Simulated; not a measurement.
## HgTe: equation of state with PBE

The system is HgTe.

```
CELL_PARAMETERS angstrom
0.00000 3.18000 3.18000
3.18000 0.00000 3.18000
3.18000 3.18000 0.00000
ATOMIC_POSITIONS crystal
Hg 0.00000 0.00000 0.00000
Te 0.50000 0.50000 0.50000
```

Measurements of this composition are mostly on another form, of space group No. 216.

| Quantity | Value |
| --- | --- |
| Program | unnamed code |
| Task | equation of state |
| Functional | PBE |
| Potentials or basis | built-in PAW |
| Cutoff | 420 eV |
| Density cutoff | 1680 eV |
| k mesh | 7 × 7 × 7 |
| Occupations | fermi-dirac, width 0.05 eV |
| Spin | no spin polarisation |

```yaml
Equilibrium_volume: "28.91 Å³/atom (rough: see the caveat)"
Bulk_modulus: 47 GPa (rough)
```

Energy against volume, from the lowest point:
```
volume (Å³/atom)  energy (meV/atom)
          30.228               0.00
          30.871               8.93
          31.514              20.51
          32.157              34.43
          32.801              50.31
          33.444              67.87
          34.087              86.86
```

All runs of the series together: 3.1 s on 2 threads of AMD EPYC 9B45 (Zen 5), with other jobs on the host.

Caveat: the minimum lies near or beyond the end of the volumes run. Spin-orbit coupling is left out, which matters for the levels of Hg, Te.
